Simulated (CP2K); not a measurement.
Crystal: NiS.

```xyz
4
Lattice="3.4250 0.0000 0.0000 -1.7125 2.9661 0.0000 0.0000 0.0000 5.3400" Properties=species:S:1:pos:R:3 pbc="T T T"
Ni    0.0000    0.0000    2.6700
Ni    0.0000    0.0000    0.0000
S     1.7125    0.9887    4.0050
S     0.0000    1.9774    1.3350
```

Base run:

```yaml
Program: CP2K 2026.2
Functional: RPBE
Potentials_or_basis: GTH_POTENTIALS Ni GTH-PBE-q18; POTENTIAL_UZH S GTH-PBE-q6; TZVP-MOLOPT-SR-GTH, TZVP-MOLOPT-PBE-GTH basis
Density_cutoff: 13606 eV
k_mesh: 9 × 9 × 5
Occupations: fermi-dirac, width 0.05 eV
Spin: collinear spin, ferromagnetic start
Starting_moments: "[1.0, 1.0, 0.0, 0.0] μB"
```

Its results: pressure 2.2 GPa.

**Question.** After a change of settings the same cell gave: pressure -11.4 GPa. Which change was it?
A. functional from RPBE to PBEsol
B. functional from RPBE to OLYP
C. functional from RPBE to LDA
D. functional from RPBE to rev-vdW-DF2

**Answer.** C.

LDA binds more tightly than RPBE, so the same cell stands under less pressure.

Caveats: the potentials were made for another functional, which shifts forces and pressure; the basis of atomic orbitals isn't converged, which shifts pressures, moduli and gaps.

Runs at the PBE level aren't shown here.

Wall time of the runs with 4 atoms in the input: LDA single point, 97 s; PBEsol single point, 1.8 min; rev-vdW-DF2 single point, 1.9 min; OLYP single point, 2 min; RPBE single point, 2.2 min. They ran on one thread of Arm Neoverse V2. Launch command: `OMP_NUM_THREADS=1 cp2k.psmp -i nis_scf.inp -o nis_scf.out`. This isn't a like-for-like benchmark. The hosts were shared with other jobs.
